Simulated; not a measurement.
Here is a calculation.

The input input.yaml:

```yaml
crystal:
  lattice: { a: 2.8404473278, b: 2.8626206081, c: 2.9093954892, alpha: 62.6788602459, beta: 59.3476141246, gamma: 60.7491104666 }
  atoms:
    - { symbol: Ag, position: [0.0, 0.0, 0.0] }
kpoints:
  mp_grid: { grid: [11, 11, 11] }
scf:
  occupations: { method: tetrahedron }
hamiltonian:
  xc: { exchange: r2scan, correlation: pbe }
  pseudopotentials: { kind: all_electron, lapw: { basis_error: 0.001 } }
output:
  forces: true
  stress: true
  eigenvalues: true
```

Potentials or basis: all-electron LAPW, scalar-relativistic.

Launch:

```sh
$ dft run input.yaml --threads 1 --pin off --max-ram 2560MiB --backend cpu --events-out ev --progress --plain --runs-dir out
```

(1) Predict the band gap on the k mesh.

(2) Estimate the pressure.

Results:

(1) none (metal or under the smearing width).

(2) -1.2 GPa.

Caveat: with tetrahedron occupations forces and stress needn't match the slope of the energy.

Timing: the r2SCAN-PBE single point behind this took 26 s of wall time on one thread of Intel Xeon 6975P-C (Granite Rapids), with a peak memory of 0.77 GiB. The host was shared with other jobs. The program was a development build.
